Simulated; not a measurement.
## Property card for Fe$_{2}$B

Method: DFT PBE, scalar-relativistic, plane waves, PAW.

Cutoff 420 eV; k points 12×12×12 on the computed 6-atom cell (Γ-centred); Gaussian smearing, width 0.10 eV; collinear spin from starting moments 2.06 2.06 2.06 2.06 -0.13 -0.13 μB.

The structure is relaxed at this level of theory with its symmetry kept. Whether it is the stable form of this composition wasn't checked.

Space group I4/mcm (No. 140). a = 5.049 Å, b = 5.049 Å, c = 4.231 Å, α = 90.00°, β = 90.00°, γ = 90.00°
```json
{"atom": "Fe", "site": "8h", "symmetry": "m.2m", "x": "0.6667", "y": "0.1667", "z": "0.0000"}
{"atom": "B", "site": "4a", "symmetry": "422", "x": "0.0000", "y": "0.0000", "z": "0.7500"}
```

| Item | Value |
| --- | --- |
| Space group | I4/mcm (No. 140) |
| Volume per atom | 60.7 bohr³ |
| Formation energy from the elements' standard states (uncorrected) | -0.313 eV/atom |
| Kohn–Sham band gap | none (metal) |
| Density of states at the Fermi level | 4.57 states/eV per cell |
| Löwdin character within 0.5 eV of the Fermi level | Fe 3d 89 % |
| Bader charges (e) | Fe (4 in the cell) 0.28, B (2 in the cell) -0.56 |
| Total moment | 7.31 μB per cell |
| Site moments (μB; atoms counted from 1 over the whole cell) | Fe (atom 1) 1.87, Fe (atom 2) 1.87, Fe (atom 3) 1.87, Fe (atom 4) 1.87, B (atom 5) -0.12, B (atom 6) -0.12 |

Only parallel moments were tried here.

Only this magnetic start was tried.

Time and hardware: 3 timed runs behind this took 0.82 to 86 s of wall time each, on 1 to 8 threads of Arm Neoverse V2 (where recorded). Launch command of the longest: `dft run input.yaml --threads 2 --pin off --max-ram 5120MiB --backend cpu --events-out ev --progress --plain --runs-dir out`. Some hosts were shared, so the times are rough. The program was a development build.
